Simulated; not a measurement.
Crystal: LaGe2Pd2.

```
CELL_PARAMETERS angstrom
-2.19478 2.19478 5.05204
2.19478 -2.19478 5.05204
2.19478 2.19478 -5.05204
ATOMIC_POSITIONS crystal
La 0.00000 0.00000 0.00000
Pd 0.75000 0.25000 0.50000
Pd 0.25000 0.75000 0.50000
Ge 0.37587 0.37587 0.00000
Ge 0.62413 0.62413 0.00000
```

The cell is a database's computed one.

```yaml
Program: an electronic-structure code
Task: relaxation of cell and atoms
Functional: RPBE
Potentials_or_basis: built-in PAW
Cutoff: "420 eV (not typed: the program's choice for these potentials)"
k_mesh: 9 × 9 × 9
Occupations: fermi-dirac, width 0.05 eV
Spin: no spin polarisation
```

At the start: volume 19.47 Å³/atom.

**Question.** How do energy, volume and symmetry change on relaxing?

**Answer.** It ends after 5 steps and the volume is 20.33 Å³/atom (+4.4 %); space group I4/mmm (No. 139, to 0.05 Å).

Step by step:
| step | energy change (eV) | largest force (eV/Å) | volume (Å³) |
| --- | --- | --- | --- |
| 1 | 0.0000 | 0.1258 | 97.34 |
| 2 | -0.0533 | 0.0597 | 103.17 |
| 3 | -0.0602 | 0.0131 | 101.80 |
| 4 | -0.0603 | 0.0045 | 101.67 |
| 5 | -0.0613 | 0.0046 | 101.67 |

Final structure:
```
La Pd Ge
1.0
    -2.22535    2.22535    5.13281
     2.22535   -2.22535    5.13281
     2.22535    2.22535   -5.13281
La Pd Ge
1 2 2
Direct
  0.00000 0.00000 0.00000
  0.75000 0.25000 0.50000
  0.25000 0.75000 0.50000
  0.37559 0.37559 0.00000
  0.62441 0.62441 0.00000
```

Caveat: the plane-wave basis is chosen anew once the cell has moved, so the energies of steps on either side of that aren't comparable; the PAW data sets come from PBE, with cores solved anew for the run's functional, which leaves a small shift of forces and pressure.

Timing: the RPBE cell relaxation behind this (5 atoms in its input) took 57 s (wall time) on 2 threads of Arm Neoverse V2, with a peak memory of 0.63 GiB. Launch command: `dft run input.yaml --threads 2 --pin off --max-ram 5632MiB --backend cpu --events-out ev --progress --plain --runs-dir out`. The host was shared with other jobs. The program was a development build.
